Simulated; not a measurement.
ZrNBr (started from an entry of an open crystallographic database), relaxed with r2SCAN+rVV10: space group Pmmn (No. 59), orthorhombic; a = 3.612 Å, b = 4.103 Å, c = 8.698 Å in the conventional setting, 21.49 Å³ an atom. Zr is surrounded by 4 N at 2.14–2.15 Å and 2 Br at 2.76 Å; Br is surrounded by 2 Zr at 2.76 Å; N is surrounded by 4 Zr at 2.14–2.15 Å. The primitive cell holds 6 atoms in 128.91 Å³. Spin-unpolarised throughout; all numbers are computed.

Computed values: PBE gives a gap of 1.82 eV and PBE0 (25 % exact exchange) 3.60 eV; one over PBE's mean ε∞ is 0.174. HSE06 (4×4×2) gives a least gap of 2.88 eV, direct.

**Question.** What is the density?

**Answer.** The cell holds 2 Zr, 2 Br, 2 N: M = 2×91.224 + 2×79.904 + 2×14.007 = 370.27 u in V = 128.91 Å³. ρ = 1.66054 × M/V = 1.66054 × 370.27/128.91 = 4.770 g/cm³, for the static r2SCAN+rVV10 lattice.

**Question.** Taking the gap as linear in the share of unscreened exchange, estimate the gap of the hybrid whose share is 1/ε∞.

**Answer.** The slope is (3.60 − 1.82)/0.25 = 7.12 eV per unit share, so E_g ≈ 1.82 + 7.12 × 0.174 = 3.06 eV. The run with that share gives 3.03 eV (4×4×2 mesh), -0.03 eV from the straight line.

**Question.** At what wavelength does absorption set in by HSE06, excitons left aside?

**Answer.** λ = 1239.84 eV nm/E: 430 nm for the least gap. The direct edge lies in the visible range.

The runs are scalar-relativistic, without spin-orbit coupling.

The meshes of the hybrids are coarse, so their gaps aren't converged to the digits shown.

Time and hardware: 8 timed runs behind this (inputs of 6 atoms) took 6 to 63 s of wall time each (median 37 s), on 2 threads of AMD EPYC 7R13 (Zen 3), plus one NVIDIA H100 GPU for 4 of the runs. For example: PBE band structure, 9.2 s on 2 threads; r2SCAN+rVV10 relaxation, 63 s on 2 threads. Each time covers all that its run computed. The hosts were shared, and the program was a development build.
